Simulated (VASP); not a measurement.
Here is a VASP 6.6.1 calculation.

Contents of INCAR:

```
  ALGO = Normal
  EDIFF = 1E-6
  ENCUT = 520
  GGA = PS
  ISIF = 2
  ISMEAR = 0
  LASPH = T
  LCHARG = F
  LREAL = F
  LWAVE = F
  NELM = 60
  PREC = Accurate
  SIGMA = 0.5
```

KPOINTS

```
k-points
0
Gamma
  6 6 6
```

File POSCAR:

```
IrO2
1.0
    4.8757200000      0.0000000000      0.0000000000
    0.0000000000      4.8757200000      0.0000000000
    0.0000000000      0.0000000000      4.8757200000
Ir O
4 8
Direct
    0.5000000000      0.5000000000      0.0000000000
    0.5000000000      1.0000000000      0.5000000000
    0.0000000000      0.5000000000      0.5000000000
    0.0000000000      1.0000000000      0.0000000000
    0.1504000000      0.8496000000      0.3496000000
    0.8496000000      0.3496000000      0.1504000000
    0.3496000000      0.1504000000      0.8496000000
    0.6504000000      0.6504000000      0.6504000000
    0.8496000000      0.1504000000      0.6504000000
    0.1504000000      0.6504000000      0.8496000000
    0.6504000000      0.8496000000      0.1504000000
    0.3496000000      0.3496000000      0.3496000000
```

Potentials or basis: VASP PAW PBE potentials, release 64 (Ir, O).

Command:

```bash
$ cat potpaw_PBE.64/Ir/POTCAR potpaw_PBE.64/O/POTCAR > POTCAR
$ mpirun -np 1 vasp_std > vasp.out
```

Problem. Predict the band gap on the k mesh.

Solution. None (metal or under the smearing width).

Problem. What does it give for the pressure?

Solution. 0.9 GPa.

Forces on the atoms (eV/Å):
```
Ir   0.000  0.000  0.000
Ir   0.000  0.000  0.000
Ir   0.000  0.000  0.000
Ir   0.000  0.000  0.000
O   -0.012  0.012  0.012
O    0.012  0.012 -0.012
O    0.012 -0.012  0.012
O   -0.012 -0.012 -0.012
O    0.012 -0.012 -0.012
O   -0.012 -0.012  0.012
O   -0.012  0.012 -0.012
O    0.012  0.012  0.012
```

Caveat: the PAW data sets were made with another functional, which shifts forces and pressure a little. Spin-orbit coupling is left out, which matters for the levels of Ir.

Timing: the PBEsol single point behind this (12 atoms in its input) took 66 s on one MPI rank of Intel Xeon 6975P-C (Granite Rapids). The host was shared with other jobs, which can slow a run.
